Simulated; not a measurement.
## Run, FeCl$_{3}$

The input, for the program (plane waves, PAW):

```yaml
crystal:
  lattice:
    - [3.036137, -5.258739, 0.0]
    - [-3.036137, 1.75291, 5.813634]
    - [-3.036137, -5.258739, 0.0]
  atoms:
    - { symbol: Fe, position: [0.66666, 0.99999, 0.66667] }
    - { symbol: Fe, position: [0.33334, 1.0e-05, 0.33333] }
    - { symbol: Cl, position: [0.514, 0.234, 0.564] }
    - { symbol: Cl, position: [0.798, 0.234, 0.922] }
    - { symbol: Cl, position: [0.156, 0.234, 0.28] }
    - { symbol: Cl, position: [0.486, 0.766, 0.436] }
    - { symbol: Cl, position: [0.202, 0.766, 0.078] }
    - { symbol: Cl, position: [0.844, 0.766, 0.72] }
  symmetry: { tolerance: 0.0003 }
kpoints:
  mp_grid: { grid: [6, 6, 6], shift: [0, 0, 0] }
magnetization:
  spin_polarized: false
scf:
  occupations: { method: fermi_dirac }
  lower_state_search: "off"
  max_iter: 200
hamiltonian:
  pseudopotentials: { kind: paw }
  xc: r2scan
total_charge: 2
basis:
  ecutwfc: 500
  fft_grid_basis: typed
output:
  forces: true
  stress: true
  eigenvalues: true
  bader: true
  populations: true
  elf: true
  write_potential: true
  volumetric_format: npy
  dos:
    e_range: [-12, 8]
    de: 0.05
    projected: { site_lists: { Cl: [Cl], Fe: [Fe] } }
checkpoint:
  read: saved_state
```

The saved state is an earlier solution for the same cell, perhaps on another mesh. 

Excerpt of what it printed:

```
Warning: crystal.lattice misses the space group found at crystal.symmetry.tolerance 3.0e-4 in a digit that the deck types, which is why this is a warning: making the lattice exact moves one of its numbers by a whole unit of that number's last typed decimal, or more. The operation that it misses by the most changes a squared length by the fraction 1.74e-6.
Pseudopotentials: kind: paw
Pseudopotential: Fe, paw, valence charge 16, recommended cutoff 500 eV (meta_gga), Fe.paw
Pseudopotential: Cl, paw, valence charge 7, recommended cutoff 500 eV (meta_gga), Cl.paw
Functional definition: r2SCAN
  exchange = r2scan_x(k0 = k0, k1 = k1, a1 = a1)
  correlation = r2scan_c
Crystal: 8 atoms, lattice volume = 185.644 Å³
Basis set: ecut = 500 eV, 4707 PW (Γ), exchange–correlation on 180×200×180 points (64 copies of the dense FFT grid, shifted against one another)
Bands: 44, of which v1, the nominal top of the filled ones, is band 36 counted from 1 (35 counted from 0)
Symmetry: 6 space group operations
Space group: R-3 (ITA 148), of the structure as read, at distance tolerance 1.7e-3 Å
k-points: 40 of 216
Initial density: read from a saved state, or passed on in memory by an earlier SCF of this step, an earlier step, the calling program or the single point that the run made first
Functional: x = r2scan, c = r2scan; τ floored in thin density (d = 2e-4 eV/Å³)
SCF iter   1: F=-15483.4639 eV  Δρ=3.69e-3  dr2=2.39e-3  dr2_τ=1.27e-1
SCF iter   2: F=-15483.4762 eV  Δρ=5.66e-4  dr2=4.82e-4  dr2_τ=7.68e-5
SCF iter   3: F=-15483.4764 eV  Δρ=3.66e-4  dr2=1.00e-4  dr2_τ=7.57e-6
SCF iter   4: F=-15483.4764 eV  Δρ=3.05e-4  dr2=5.36e-5  dr2_τ=2.90e-6
SCF iter   5: F=-15483.4764 eV  Δρ=8.49e-5  dr2=1.46e-5  dr2_τ=5.86e-7
SCF iter   6: F=-15483.4764 eV  Δρ=4.54e-5  dr2=3.82e-6  dr2_τ=6.36e-8
SCF iter   7: F=-15483.4764 eV  Δρ=1.20e-5  dr2=4.37e-7  dr2_τ=2.74e-8
SCF iter   8: F=-15483.4764 eV  Δρ=1.17e-5  dr2=2.98e-7  dr2_τ=3.32e-9
SCF iter   9: F=-15483.4764 eV  Δρ=3.37e-6  dr2=1.88e-8  dr2_τ=4.60e-10
Free energy (F): -15483.4764 eV
Harris-Foulkes:  -15483.4764 eV  (|F-HF|=1.29e-8)
Internal energy: -15482.9678 eV  (E = F + TS)
E sigma→0 (E₀):  -15483.2221 eV
Entropy (-TS):   -0.5086 eV (-63.578 meV/atom)
Fermi energy:    2.2541 eV
--- Per-component energies (eV) ---
  E_band       = -1118.5508
  E_kinetic    = 1604.1270
  E_local      = -9626.3037  (includes V_loc(G=0)·N_el)
  E_nonlocal   = 605.7974
  E_hartree    = 3961.4453
  E_xc         = -817.6833
  E_vxc        = -1095.3682  (∫ρ·V_xc dr)
  E_paw        = -6742.8031  (= ΣΔE_a)
  E_vpaw       = -593.3243  (= ΣTr[D̂ρ^β])
  E_aug_tail   = 0.0007  (compensation charges beyond the density's cutoff)
  E_vtau       = 63.6426  (kinetic-family band-sum trace: ∫τ·v_τ [+ j·A + Jᵃ·Aᵃ] dr)
  E_ewald      = -4466.1507
  E_core_change = -1.3974  (= ΣΔE_core)
  E_smearing   = -0.5086  (= −TS)
  E_deformation_potential = 21.2299  (in the stress; not in F)
--- Forces (eV/Å), atoms counted from 1 ---
  atom   1  Fe     0.0000     0.0000    -0.0203
  atom   2  Fe     0.0000     0.0000     0.0203
  atom   3  Cl     0.9551    -0.0026    -1.3566
  atom   4  Cl    -0.4753     0.8285    -1.3566
  atom   5  Cl    -0.4799    -0.8258    -1.3566
  atom   6  Cl    -0.9551     0.0026     1.3566
  atom   7  Cl     0.4753    -0.8285     1.3566
  atom   8  Cl     0.4799     0.8258     1.3566
--- Stress (GPa, compression-positive) ---
      -10.7882       0.0000       0.0000
        0.0000     -10.7882       0.0000
        0.0000       0.0000     -10.4016
  P = ⅓ Tr σ = -10.6593 GPa (-106.593 kbar)
--- Löwdin populations: 8 sites ---
  site symbol       q [e]
     0     Fe     14.9641
     1     Fe     14.9641
     2     Cl      6.9617
     3     Cl      6.9617
     4     Cl      6.9617
     5     Cl      6.9617
     6     Cl      6.9617
     7     Cl      6.9617
  spilling = 0.0042 (of n_electrons = 72.0000)
--- Bader charges: 8 sites ---
  site symbol  charge [e]  shift [e]
     0     Fe      1.4371     0.0045
     1     Fe      1.4371     0.0045
     2     Cl     -0.1457     0.0015
     3     Cl     -0.1457     0.0015
     4     Cl     -0.1457     0.0015
     5     Cl     -0.1457     0.0015
     6     Cl     -0.1457     0.0015
     7     Cl     -0.1457     0.0015
```

Origin: a database entry at a rescaled volume. Caveats: no spin polarisation, so a magnetic state may lie lower; atoms or cell far from equilibrium; charged cell with a uniform background.

Run time: the run behind this (8 atoms in its input) took 75 s (wall time) on one thread (processor not recorded). The program was a development build.
